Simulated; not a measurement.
**What strain does to GaSb (F-43m)**

A 2-atom cell of GaSb started from a crystallographic database, relaxed with r2SCAN in a plane-wave code. Space group F-43m (No. 216), cubic; conventional cell a = 6.132 Å, 28.82 Å³ an atom. Ga has 4 Sb at 2.66 Å; Sb has 4 Ga at 2.66 Å.

The axes x, y and z are those of this cell:
```yaml
crystal:
  lattice:
    - [0.00000, 3.06588, 3.06588]
    - [3.06588, 0.00000, 3.06588]
    - [3.06588, 3.06588, 0.00000]
  atoms:
    - { symbol: Ga, position: [0.00000, 0.00000, 0.00000] }
    - { symbol: Sb, position: [0.25000, 0.25000, 0.25000] }
```

Unstrained: With r2SCAN the gap is 0.414 eV and direct, at Γ. HSE06 gives a direct gap of 0.771 eV at Γ. Meshes: r2SCAN 8×8×8, HSE06 6×6×6. Strains are changes of length per length, and xy shears are angles. After each strain the atoms were relaxed again with r2SCAN within the symmetry that the strain leaves, so tilts or polar shifts that break it weren't tested; points keep the names that they have in the unstrained zone. Calculated for a static, non-magnetic cell.

Changes of the least gap in eV (an overlap counts as a negative gap):

| strain | volume change (%) | space group | r2SCAN | HSE06 | energy rise, r2SCAN (meV/atom) |
| --- | --- | --- | --- | --- | --- |
| xy shear, engineering strain (angle) +2.36 % | 0.0 | Imm2 | -0.097 | -0.101 | 2.2 |
| epitaxial -4.22 % in the xy plane, free normal strain +3.49 % | -5.1 | I-4m2 | +0.104 | +0.079 | 32.7 |

Xy shear, engineering strain (angle) +2.36 %. HSE06: the gap goes from 0.771 to 0.670 eV (-0.101 eV); with r2SCAN the top three valence levels at Γ, degenerate before, become 1+1+1 from the top over 180 meV. Stress change with r2SCAN, compression positive: xx +0.03, yy +0.03, zz 0.00, xy -1.04 GPa.

Epitaxial -4.22 % in the xy plane, free normal strain +3.49 %. HSE06: the gap goes from 0.771 to 0.850 eV (+0.079 eV); it turns from direct (Γ) to indirect (Γ → L [(0, 0, 1/2)]); with r2SCAN the top three valence levels at Γ, degenerate before, become 2+1 from the top over 552 meV. Stress change with r2SCAN, compression positive: xx +4.59, yy +4.59, zz +0.05 GPa.

No spin-orbit coupling is included; it can move band edges with weight on the heavy atoms by tenths of an eV.

The meshes of the hybrids are coarse, so their gaps aren't converged to the digits shown.

The splittings at Γ are without spin-orbit coupling, which regroups them where it is of like size or larger.

Wall-clock times with 2 atoms in the input: r2SCAN single point (3 runs), 2.8 to 14 s each; HSE06 single point (3 runs), 44 s to 2.3 min each. They ran on 4 threads of Arm Neoverse N1 or Arm Neoverse V1. Launch command of the longest: `dft run input.yaml --threads 4 --pin off --max-ram 3686MiB --backend cpu --events-out ev --progress --plain --runs-dir out`. Each time covers all that its run computed. The hosts were shared with other jobs. The program was a development build.
